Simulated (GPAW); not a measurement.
Runs of GPAW 26.7.0 on TiC. It takes space group Fm-3m (No. 225, cubic). Conventional cell: a = 4.331 Å, b = 4.331 Å, c = 4.331 Å, α = 90.00°, β = 90.00°, γ = 90.00°. Ti (site symmetry m-3m) is surrounded by 6 C at 2.17 Å. C (site symmetry m-3m) has 6 Ti at 2.17 Å as nearest neighbours. The cell is a database's computed one.

| level | potentials or basis | cell | optimizer | fmax | max steps | target pressure | gap on the mesh (eV) | pressure (GPa) | relaxed volume (Å³/atom) |
| --- | --- | --- | --- | --- | --- | --- | --- | --- | --- |
| PBE+D4 | GPAW PAW data sets (gpaw-data 1.2.1), pw | relaxed to 5 GPa | FIRE | 0.05 eV/Å | 100 | 5 GPa | none | 5.8 | - |
| PBE+D3(BJ) | GPAW PAW data sets (gpaw-data 1.2.1), pw | relaxed | BFGS | 0.02 eV/Å | 40 | - | none | 0.1 | (a) |
| PBEsol+D4 | PAW data sets generated in the run's folder for this functional, pw | relaxed to 20 GPa | LBFGS | 0.01 eV/Å | 40 | 20 GPa | none | 19.9 | - |
| RPBE+D4 | the program's PAW data sets (release 1.2.1) made for this functional, pw | relaxed | LBFGS | 0.01 eV/Å | 40 | - | none | 0.1 | 9.95 |
| PBEsol+D3(BJ) | PAW data sets generated in the run's folder for this functional, pw | relaxed | BFGS | 0.02 eV/Å | 100 | - | none | 0.0 | 9.68 |
| RPBE+D3(BJ) | the program's PAW data sets (release 1.2.1) made for this functional, pw | relaxed | LBFGS | 0.01 eV/Å | 40 | - | none | 0.0 | 8.92 |

Alike in all rows: task relaxation of cell and atoms; no spin polarisation; k mesh 11 × 11 × 11; cutoff (eV) 800; smearing fermi-dirac 0.05 eV.

Question: Estimate the missing entries.

Answer: (a) 9.90.

Caveats: the real-space grid changes only in steps as the cell moves; pairwise dispersion overbinds metals, which lowers pressure and volume.

A gap of «none» marks a metal or a gap under the smearing width.

Wall times with 2 atoms in the input: PBE+D3(BJ) cell relaxation, 45 s; PBEsol+D3(BJ) cell relaxation, 53 s; RPBE+D3(BJ) cell relaxation, 68 s; RPBE+D4 cell relaxation, 88 s; PBEsol+D4 cell relaxation, 2.1 min; PBE+D4 cell relaxation, 3.8 min. They ran on one thread of Arm Neoverse V2. This isn't a like-for-like benchmark. The hosts were shared with other jobs.
